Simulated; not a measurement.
The system is RuPbO3.

```xyz
5
Lattice="4.0001 0.0000 0.0000 0.0000 4.0001 0.0000 0.0000 0.0000 4.0001" Properties=species:S:1:pos:R:3 pbc="T T T"
Pb    2.0001    2.0001    2.0001
Ru    0.0000    0.0000    0.0000
O     2.0001    0.0000    0.0000
O     0.0000    2.0001    0.0000
O     0.0000    0.0000    2.0001
```

The cell comes from a database or a generator and needn't be the stable form of this composition.

* Program: an electronic-structure code
* Task: relaxation of cell and atoms
* Functional: PBE
* Dispersion: D3(BJ)
* Potentials or basis: built-in PAW
* Cutoff: 420 eV (not typed: the program's choice for these potentials)
* k mesh: 5 × 5 × 5
* Occupations: fermi-dirac, width 0.05 eV
* Spin: no spin polarisation

At the start: volume 12.80 Å³/atom.

How do energy, volume and symmetry change on relaxing?

It ends after 6 steps and the volume is 12.37 Å³/atom (-3.3 %); space group Pm-3m (No. 221, to 0.05 Å).

Step by step:
| step | energy change (eV) | largest force (eV/Å) | volume (Å³) |
| --- | --- | --- | --- |
| 1 | 0.0000 | 0.0000 | 64.01 |
| 2 | -0.0455 | 0.0000 | 61.83 |
| 3 | -0.0452 | 0.0000 | 61.94 |
| 4 | -0.0384 | 0.0000 | 61.94 |
| 5 | -0.0387 | 0.0000 | 61.87 |
| 6 | -0.0387 | 0.0000 | 61.87 |

Final structure:
```
Pb Ru O
1.0
     3.95521    0.00000    0.00000
     0.00000    3.95521    0.00000
     0.00000    0.00000    3.95521
Pb Ru O
1 1 3
Direct
  0.50000 0.50000 0.50000
  0.00000 0.00000 0.00000
  0.50000 0.00000 0.00000
  0.00000 0.50000 0.00000
  0.00000 0.00000 0.50000
```

Caveat: the plane-wave basis is chosen anew once the cell has moved, so the energies of steps on either side of that aren't comparable; the pressure holds a Pulay correction of +0.6 GPa for the finite cutoff; pairwise dispersion overbinds metals, which lowers pressure and volume.

Run time: the PBE+D3(BJ) cell relaxation behind this (5 atoms in its input) took 8.9 s of wall time on 2 threads of Arm Neoverse N1, with a peak memory of 0.34 GiB. Launch command: `dft run input.yaml --threads 2 --pin off --max-ram 5632MiB --backend cpu --events-out ev --progress --plain --runs-dir out`. The host was shared with other jobs. The program was a development build.
